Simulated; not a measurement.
GaAs: moving As off its site

GaAs, F-43m, a = 5.654 Å (as given, not relaxed at this level: -1.9 GPa). The program: LDA, PAW, 420 eV, Γ-centred 10×10×10 mesh on 2 atoms, Gaussian smearing 0.03 eV; no spin polarisation.

```
Ga As
1.0
     0.00000    2.82685    2.82685
     2.82685    0.00000    2.82685
     2.82685    2.82685    0.00000
Ga As
1 1
Direct
  0.00000 0.00000 0.00000
  0.75000 0.75000 0.75000
```

Atom 2 (As) moves by x along the unit vector (0.577, -0.577, -0.577), with its periodic images; all else is held. y is the free energy of the cell over the start, F the force along the path summed over the moved atoms.

| x (Å) | y (meV) | F (eV/Å) |
| --- | --- | --- |
| -0.200 | 142.7 | 1.26 |
| -0.150 | 85.1 | 1.04 |
| -0.100 | 40.1 | 0.75 |
| 0.000 | 0.0 | 0.00 |
| 0.050 | 11.8 | -0.49 |
| 0.100 | 49.9 | -1.05 |
| 0.150 | ? | ? |
| 0.200 | 221.8 | -2.45 |

Q: Fit y = c2 x² + c3 x³ + c4 x⁴ to the energies of the other rows, give the force constant, and predict energy and force of the missing row.

A: Least squares on the rows shown. y = 4481.1 x² + 4942.9 x³ + 1879.4 x⁴. The force constant is 2 c2 = 8.96 eV/Å² (for all images moving together, not for a lone atom). With two atoms in a cubic cell this is the optical mode at Γ without the LO field: ω = 521.5 √(2 c2/μ) = 260 cm⁻¹ for μ = 36.11 u. The force −dy/dx at the missing row is -1.70 eV/Å (computed -1.70). At x = 0.150 the fit asked for gives 118.5 meV. The run gave 118.4 meV, so the fit is 0.1 meV too high, a small miss on the scale of the series.

Run times: 8 of the runs behind this (LDA single point; inputs of 2 atoms) took 3.4 to 8.6 s of wall time each (median 6.2 s), on one thread (processor not recorded). Launch command: `dft run input.yaml --threads 1 --pin off --max-ram 1228MiB --backend cpu --events-out ev --progress --plain --runs-dir out`. The program was a development build.
